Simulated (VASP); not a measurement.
Crystal: SnS2.

```
Sn S
1.0
     3.67585    0.00000    0.00000
    -1.83792    3.18338    0.00000
     0.00000    0.00000   12.33895
Sn S
2 4
Direct
  0.66667 0.33333 0.12501
  0.33333 0.66667 0.62501
  0.00000 0.00000 0.50659
  0.00000 0.00000 0.00659
  0.33333 0.66667 0.24340
  0.66667 0.33333 0.74340
```

Measurements of this composition are mostly on another form, of space group No. 164.

Base run:

| Item | Value |
| --- | --- |
| Program | VASP 6.6.1 |
| Functional | PBEsol |
| Potentials or basis | VASP PAW PBE potentials, release 64 (Sn_d, S) |
| Cutoff | 520 eV |
| k mesh | 8 × 8 × 4 |
| Occupations | gaussian, width 0.02 eV |
| Spin | no spin polarisation |

Its results: band gap on the k mesh 1.33 eV, indirect (least direct gap 1.55 eV); pressure -0.6 GPa; largest force 0.047 eV/Å.

**Question.** The run is repeated on the same cell with these changes: functional from PBEsol to LDA; potentials or basis from VASP PAW PBE potentials, release 64 (Sn_d, S) to VASP PAW LDA potentials, release 64 (Sn_d, S). What comes out?

**Answer.** Band gap on the k mesh 1.24 eV, indirect (least direct gap 1.46 eV); pressure -2.3 GPa; largest force 0.064 eV/Å.

Caveats: spin-orbit coupling is left out, which moves the levels of the heavy elements; the PAW data sets were made with another functional, which shifts forces and pressure a little (some runs); this functional lacks dispersion, which binds the layers, so the pressure and a relaxed spacing across them are unreliable (some runs).

Wall-clock times with 6 atoms in the input: PBEsol band structure, 2.6 min; LDA band structure, 2.9 min. They ran on 2 MPI ranks of Intel Xeon Platinum 8559C (Emerald Rapids). Launch command: `mpirun -np 2 vasp_std > vasp.out`. The times give a sense of scale, and aren't a controlled comparison. The hosts were shared with other jobs.
